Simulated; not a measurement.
Geometry optimisation: input, command and trajectory.

```yaml
crystal:
  lattice:
    - [-1.5222593643, 1.5222593643, 4.4828998079]
    - [1.5222593643, -1.5222593643, 4.4828998079]
    - [1.5222593643, 1.5222593643, -4.4828998079]
  atoms:
    - { symbol: Al, position: [0.0, 0.0, 0.0] }
    - { symbol: Cr, position: [0.3141388563, 0.3141388563, 0.0] }
    - { symbol: Cr, position: [0.6858611437, 0.6858611437, 0.0] }
basis:
  ecutwfc: 420
kpoints:
  mp_grid: { grid: [20, 20, 20] }
hamiltonian:
  xc: pbe
scf:
  occupations: { method: gaussian, width: 0.1 }
output:
  forces: true
  stress: true
  eigenvalues: true
relax:
  adjacent_minimum: "off"
  f_tol: 0.01
  max_steps: 30
  cell: { stress_tol: 0.1, fix: [volume] }
```

```bash
dft run input.yaml --threads 1 --pin off --max-ram 2560MiB --backend cpu --events-out ev --progress --plain --runs-dir out
```

Computed with DFT PBE, scalar-relativistic, plane waves, PAW.

The volume is held at 1.1 times that of the relaxed cell.

Of 4 frames 3 are shown, positions in Å and forces in eV/Å; the SCF threshold varies from step to step. Steps run on the plane waves of an earlier cell, with a Pulay correction in the pressure. The basis is chosen afresh for the last frame, the zero of the energies, and at times for earlier ones too; energy and pressure step there, also at an unchanged geometry.

```xyz
3
Lattice="-1.5223 1.5223 4.4829 1.5223 -1.5223 4.4829 1.5223 1.5223 -4.4829" Properties=species:S:1:pos:R:3:forces:R:3 pbc="T T T" step=1 free_energy_over_end_meV_per_atom=0.51 pressure_GPa=-14.66
Al    0.0000    0.0000    0.0000    0.0000    0.0000    0.0000
Cr    0.0000    0.0000    2.8165    0.0000    0.0000   -0.1669
Cr    0.0000    0.0000    6.1493    0.0000    0.0000    0.1669
3
Lattice="-1.5215 1.5215 4.4872 1.5215 -1.5215 4.4872 1.5215 1.5215 -4.4872" Properties=species:S:1:pos:R:3:forces:R:3 pbc="T T T" step=2 free_energy_over_end_meV_per_atom=0.06 pressure_GPa=-14.40
Al    0.0000    0.0000    0.0000    0.0000    0.0000    0.0000
Cr    0.0000    0.0000    2.8119    0.0000    0.0000   -0.0047
Cr    0.0000    0.0000    6.1624    0.0000    0.0000    0.0047
3
Lattice="-1.5199 1.5199 4.4969 1.5199 -1.5199 4.4969 1.5199 1.5199 -4.4969" Properties=species:S:1:pos:R:3:forces:R:3 pbc="T T T" step=4 free_energy_over_end_meV_per_atom=0.00 pressure_GPa=-14.35
Al    0.0000    0.0000    0.0000    0.0000    0.0000    0.0000
Cr    0.0000    0.0000    2.8170    0.0000    0.0000    0.0021
Cr    0.0000    0.0000    6.1769    0.0000    0.0000   -0.0021
```

It took 83 s on 1 thread of Arm Neoverse V2 (shared host), peak memory 0.75 GiB.

Spin polarisation was left out, and a magnetic state may lie lower.